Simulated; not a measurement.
Method: DFT PBE, scalar-relativistic, plane waves, PAW. Settings: cutoff 420 eV, Γ-centred meshes spaced at most about 0.3 Å⁻¹, and about 0.25 Å⁻¹ or finer for metals (2π included), Gaussian smearing. No spin polarisation.

Each guess is relaxed in cell and atoms at zero pressure, on a coarse mesh first where it starts far from rest and then on a converged one. The steps can't lower the symmetry of the start, but it can rise. Energies are static (0 K, no zero-point motion).

This guess for MoPt2 isn't its lowest structure:

```xyz
3
Lattice="4.1771 0.0000 0.0000 -2.0885 3.6175 0.0000 0.0000 0.0000 3.6590" Properties=species:S:1:pos:R:3 pbc="T T T"
Mo    0.0000    0.0000    0.0000
Pt    0.0000    2.4117    1.8295
Pt    2.0886    1.2058    1.8295
```

Problem. Where does the relaxation end?

Solution. P6/mmm at 18.4 Å³/atom → P6/mmm at 15.6 Å³/atom. Conventional cell: a = 4.484 Å, c = 2.693 Å. Mo is surrounded by 2 Mo at 2.69 Å and 12 Pt at 2.92 Å; Pt has 5 Pt at 2.59–2.69 Å and 6 Mo at 2.92 Å.

```
CELL_PARAMETERS angstrom
4.48373 0.00000 0.00000
-2.24187 3.88303 0.00000
0.00000 0.00000 2.69311
ATOMIC_POSITIONS crystal
Mo 0.00000 0.00000 0.00000
Pt 0.33333 0.66667 0.50000
Pt 0.66667 0.33333 0.50000
```

Problem. Compare it with the lowest MoPt2 structure at this level.

Solution. It lies 176 meV/atom above the lowest of the 4 forms computed, a structure that the Crystallography Open Database (COD) lists. Space group Immm (No. 71), orthorhombic, a = 2.779 Å, b = 3.974 Å, c = 8.360 Å. Around Mo lie 2 Mo at 2.78 Å and 10 Pt at 2.78–2.82 Å; Pt is surrounded by 7 Pt at 2.73–2.83 Å and 5 Mo at 2.78–2.82 Å. That form has 15.4 Å³/atom and no gap on its mesh, nor has the guess's end. Counting all near atoms (those within 1.25 times the shortest distance at each site), the guess's end has Mo 14, Pt 11 and the lowest form has Mo 12, Pt 12.

Spin–orbit coupling, which can matter for Pt, is left out. Some candidate types were left out of the draw beforehand, so a known form may be missing.
